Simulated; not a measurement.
This script for an SCF with some post-processing of CaH₂O₂, space group P3m1 with the program through its Python package holds a mistake.

`analyse.py`:
```python
"""Bonding analysis of CaH2O2."""

from pathlib import Path

import dft as az
from pymatgen.analysis.ewald import EwaldSummation
from pymatgen.core import Structure

FUNCTIONAL = "lda"
CUTOFF = 420
KSPACING = 0.4
SMEARING = "fixed"
SCF_TOL = 1e-07


def main() -> None:
    system = (
        az.Lattice((3.86913594, 0.0, 0.0), (-1.93456797, 3.35077002, 0.0), (0.0, 0.0, 4.622977))
        .atom("Ca", (0.0, 0.0, 0.975024))
        .atom("H", (1 / 3, 2 / 3, 0.007838))
        .atom("H", (2 / 3, 1 / 3, 0.419131))
        .atom("O", (1 / 3, 2 / 3, 0.794976))
        .atom("O", (2 / 3, 1 / 3, 0.20789))
    )

    model = (
        system.calculation()
        .functional(FUNCTIONAL)
        .pseudopotentials("paw")
        .basis(CUTOFF)
        .kpoints(spacing=KSPACING)
        .occupations(SMEARING)
        .scf(tolerance=SCF_TOL)
        .bader_charges()
        .density()
        .potential()
        .output_files(volumetric_format=["xsf", "npy"])
    )
    res = model.run(threads=1)
    report = res.report

    print("%-22s %14.5f eV" % ("F = E - TS", report["free_energy_ev"]))
    print("%-22s %14.5f eV" % ("E", report["internal_energy_ev"]))
    print("%-22s %14.5f eV" % ("Harris-Foulkes", report["harris_foulkes_ev"]))
    print("%-22s %14.5f eV" % ("Fermi level", report["fermi_energy_ev"]))

    final = Structure(res.lattice.cell_ang, [s.symbol for s in res.lattice.sites], [s.position_frac for s in res.lattice.sites])
    print(final)

    # point charges of the Bader values: a model, not a term of the DFT energy
    charges = [a.partial_charge_e for a in res.bader_charges().atoms]
    shift = sum(charges) / len(charges)
    ionic = final.copy()
    ionic.add_oxidation_state_by_site([q - shift for q in charges])
    print("Bader charges", [round(q, 3) for q in charges])
    print(f"point-charge energy {EwaldSummation(ionic).total_energy / len(ionic):.3f} eV/atom")

    folder = Path(res.write_results("volumes"))
    print(sorted(path.name for path in folder.iterdir()))
    head = (folder / "rho.xsf").read_text().split("BEGIN_BLOCK")[0]
    print(head)

    print(model.to_python())


if __name__ == "__main__":
    main()
```

`python analyse.py` gives:
```text
Traceback (most recent call last):
  File "analyse.py", line 67, in <module>
    main()
    ~~~~^^
  File "analyse.py", line 18, in main
    az.Lattice((3.86913594, 0.0, 0.0), (-1.93456797, 3.35077002, 0.0), (0.0, 0.0, 4.622977))
    ~~~~~~~~~~^^^^^^^^^^^^^^^^^^^^^^^^^^^^^^^^^^^^^^^^^^^^^^^^^^^^^^^^^^^^^^^^^^^^^^^^^^^^^^
TypeError: Lattice.__init__() takes 1 positional argument but 4 were given
```

Why does it end like this?

The fault: a lattice is made by Lattice.of, not by the class itself. The correction:

`analyse.py`
```python
"""Bonding analysis of CaH2O2."""

from pathlib import Path

import dft as az
from pymatgen.analysis.ewald import EwaldSummation
from pymatgen.core import Structure

FUNCTIONAL = "lda"
CUTOFF = 420
KSPACING = 0.4
SMEARING = "fixed"
SCF_TOL = 1e-07


def main() -> None:
    system = (
        az.Lattice.of((3.86913594, 0.0, 0.0), (-1.93456797, 3.35077002, 0.0), (0.0, 0.0, 4.622977))
        .atom("Ca", (0.0, 0.0, 0.975024))
        .atom("H", (1 / 3, 2 / 3, 0.007838))
        .atom("H", (2 / 3, 1 / 3, 0.419131))
        .atom("O", (1 / 3, 2 / 3, 0.794976))
        .atom("O", (2 / 3, 1 / 3, 0.20789))
    )

    model = (
        system.calculation()
        .functional(FUNCTIONAL)
        .pseudopotentials("paw")
        .basis(CUTOFF)
        .kpoints(spacing=KSPACING)
        .occupations(SMEARING)
        .scf(tolerance=SCF_TOL)
        .bader_charges()
        .density()
        .potential()
        .output_files(volumetric_format=["xsf", "npy"])
    )
    res = model.run(threads=1)
    report = res.report

    print("%-22s %14.5f eV" % ("F = E - TS", report["free_energy_ev"]))
    print("%-22s %14.5f eV" % ("E", report["internal_energy_ev"]))
    print("%-22s %14.5f eV" % ("Harris-Foulkes", report["harris_foulkes_ev"]))
    print("%-22s %14.5f eV" % ("Fermi level", report["fermi_energy_ev"]))

    final = Structure(res.lattice.cell_ang, [s.symbol for s in res.lattice.sites], [s.position_frac for s in res.lattice.sites])
    print(final)

    # point charges of the Bader values: a model, not a term of the DFT energy
    charges = [a.partial_charge_e for a in res.bader_charges().atoms]
    shift = sum(charges) / len(charges)
    ionic = final.copy()
    ionic.add_oxidation_state_by_site([q - shift for q in charges])
    print("Bader charges", [round(q, 3) for q in charges])
    print(f"point-charge energy {EwaldSummation(ionic).total_energy / len(ionic):.3f} eV/atom")

    folder = Path(res.write_results("volumes"))
    print(sorted(path.name for path in folder.iterdir()))
    head = (folder / "rho.xsf").read_text().split("BEGIN_BLOCK")[0]
    print(head)

    print(model.to_python())


if __name__ == "__main__":
    main()
```

The mended script runs so:

```console
$ python analyse.py
F = E - TS                -2917.94449 eV
E                         -2917.94449 eV
Harris-Foulkes            -2917.94449 eV
Fermi level                   1.89286 eV
Full Formula (Ca1 H2 O2)
Reduced Formula: Ca(HO)2
abc   :   3.869136   3.869136   4.622977
angles:  90.000000  90.000000 120.000000
pbc   :       True       True       True
Sites (5)
  #  SP           a         b         c
---  ----  --------  --------  --------
  0  Ca    0         0         0.975024
  1  H     0.333333  0.666667  0.007838
  2  H     0.666667  0.333333  0.419131
  3  O     0.333333  0.666667  0.794976
  4  O     0.666667  0.333333  0.20789
Bader charges [1.561, 0.487, 0.56, -1.275, -1.333]
point-charge energy -7.808 eV/atom
['bader_charges.tsv', 'fields.json', 'rho.npy', 'rho.xsf', 'rho_z.tsv', 'v_es.npy', 'v_es.xsf', 'v_tot.npy', 'v_tot.xsf', 'v_z.tsv']
CRYSTAL
PRIMVEC
    3.869136    0.000000    0.000000
   -1.934568    3.350770    0.000000
    0.000000    0.000000    4.622977
PRIMCOORD
    5    1
   20    0.000000    0.000000    4.507514
    1    0.000000    2.233847    0.036235
    1    1.934568    1.116923    1.937633
    8    0.000000    2.233847    3.675156
    8    1.934568    1.116923    0.961071

(
    az.Lattice.of(((3.86913594, 0.0, 0.0), (-1.93456797, 3.35077002, 0.0), (0.0, 0.0, 4.622977)))
    .atom("Ca", (0.0, 0.0, 0.975024))
    .atom("H", (0.3333333333333333, 0.6666666666666666, 0.007838))
    .atom("H", (0.6666666666666666, 0.3333333333333333, 0.419131))
    .atom("O", (0.3333333333333333, 0.6666666666666666, 0.794976))
    .atom("O", (0.6666666666666666, 0.3333333333333333, 0.20789))
    .calculation()
    .basis(cutoff=420.0)
    .kpoints(spacing=0.4)
    .functional("lda")
    .pseudopotentials(kind="paw")
    .scf(tolerance=1e-07)
    .occupations(method="fixed")
    .density()
    .potential()
    .output_files(volumetric_format=("xsf", "npy"))
    .bader_charges()
)
```

Notes:
- Total energies depend on the potentials; only differences at equal settings carry meaning.
- The Fermi level of a run with fixed occupations marks the highest occupied state on its mesh, not mid-gap.
- The zero of the levels is a convention of the potentials, so an absolute Fermi energy is no work function.
- Densities and potentials on the grid are those of the valence electrons, and inside the cores they hang on the potentials used.
- This cell is a computed structure, which may not be the phase found in nature.
- It ran for 51 s on 1 thread of Arm Neoverse V1, with other jobs on the host, peak memory 0.38 GiB.

(Lines on the test bed's own set-up are left out of the output.)
